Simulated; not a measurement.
FePt₃

Method: PBE, scalar-relativistic; collinear spin; PAW, 420 eV, Γ-centred 10×10×5 mesh, 0.05 eV Gaussian smearing; PAW files: the program's generated set soft_2.

```
CELL_PARAMETERS angstrom
3.89192 0.00000 0.00000
0.00000 3.91158 3.91158
0.00000 0.00000 7.82315
ATOMIC_POSITIONS crystal
Fe 0.00000 0.00000 0.00000
Pt 0.00000 0.50000 0.00000
Pt 0.50000 0.00000 0.25000
Pt 0.50000 0.50000 0.75000
Fe 0.00000 0.00000 0.50000
Pt 0.00000 0.50000 0.50000
Pt 0.50000 0.00000 0.75000
Pt 0.50000 0.50000 0.25000
```

The chain of runs began from a cell as deposited in COD, expanded in volume.

Magnetic state: antiferromagnetic, site spin moments Fe 3.31, -3.31 μB.

The cell above was scaled in volume, and shape and atoms were relaxed at each volume within its symmetry. Energies are counted from the cell above.

The cell is relaxed to zero pressure at this level.

```
V (Å³/atom)  ΔE (meV/atom)  P from the stress (GPa)
     14.068          35.78                    14.87
     14.292          18.29                    10.30
     14.589           4.36                     4.83
     14.887           0.00                     0.00
     15.185           4.08                    -4.27
     15.483          15.63                    -8.05
     15.929          45.04                   -12.89
     16.376          86.74                   -16.89
```

Problem. Do the energies and the pressures agree? Compare −ΔE/ΔV between neighbouring points (1 meV/Å³ = 0.1602 GPa) with the mean of their pressures.

Solution. 
```json
{"interval (Å³/atom)": "14.07 to 14.29", "−ΔE/ΔV (GPa)": "12.5", "mean P (GPa)": "12.6"}
{"interval (Å³/atom)": "14.29 to 14.59", "−ΔE/ΔV (GPa)": "7.5", "mean P (GPa)": "7.6"}
{"interval (Å³/atom)": "14.59 to 14.89", "−ΔE/ΔV (GPa)": "2.3", "mean P (GPa)": "2.4"}
{"interval (Å³/atom)": "14.89 to 15.18", "−ΔE/ΔV (GPa)": "-2.2", "mean P (GPa)": "-2.1"}
{"interval (Å³/atom)": "15.18 to 15.48", "−ΔE/ΔV (GPa)": "-6.2", "mean P (GPa)": "-6.2"}
{"interval (Å³/atom)": "15.48 to 15.93", "−ΔE/ΔV (GPa)": "-10.6", "mean P (GPa)": "-10.5"}
{"interval (Å³/atom)": "15.93 to 16.38", "−ΔE/ΔV (GPa)": "-15.0", "mean P (GPa)": "-14.9"}
```
They differ by 0.08 GPa at most.

Problem. What do the two routes give for V0, B0 and B0′?

Solution. A third-order Birch–Murnaghan fit of the energies: V0 = 14.89 Å³/atom, B0 = 227 GPa, B0′ = 5.2. A polynomial of P in ln V, with B = −dP/d ln V at P = 0: V0 = 14.89 Å³/atom, B0 = 227 GPa, B0′ = 5.2.

The largest spin moment goes from 3.22 to 3.45 μB along the curve.

B0·V0 = 227.1 GPa × 14.89 Å³ = 21.10 eV/atom sets the scale: near the minimum ΔE ≈ ½ B0 V0 x², with x = V/V0 − 1, and a pressure of 2.3 GPa squeezes the volume by about 1 %. At the ends of the curve: x = −5.5 % predicts 31.8 meV/atom and the run gives 35.8; x = +10.0 % predicts 105.7 meV/atom and the run gives 86.7. Compression costs more and expansion less than the parabola says, since the crystal stiffens as it shrinks; B0′ measures that.

The site moments grow with the volume, as the open shell mixes less with its neighbours.

No spin–orbit coupling, a notable omission for heavy elements. The run wasn't fully tested for a lower electronic state. Site moments are of spin, integrated over atomic spheres. The run is a metal.

The equation of state is that of a stiff, Pt-rich metal. Its resistance to compression comes largely from the broad, well-filled Pt 5d band and its hybridisation with Fe 3d. Fe has only Pt as nearest neighbours, so direct Fe–Fe overlap is weak, the 3d states stay narrow and the exchange splitting is large. This explains a moment well above that of elemental bcc iron. Its modest change, from 3.22 to 3.45 μB, points to a nearly filled majority 3d shell, with no moment collapse to soften the lattice over this range.

The spins are parallel along the short axis, 3.89192 Å, and alternate along the two axes of 3.91158 Å. This order lowers the cubic symmetry, so the small tetragonal distortion is probably magnetoelastic. Each Pt has two Fe neighbours of each spin, so their exchange fields cancel and leave essentially no net induced Pt moment, unlike in a ferromagnetic arrangement. With a single spin pattern, the curve gives neither the exchange couplings nor the ordering temperature.

Cost: 8 of the runs behind this (inputs of 8 atoms) took 71 s to 5 min of wall time each (median 78 s), on 4 threads of Arm Neoverse V2. Launch command: `dft run input.yaml --threads 4 --pin off --max-ram 7168MiB --backend cpu --events-out ev --progress --plain --runs-dir out`. The hosts were shared, and the program was a development build.
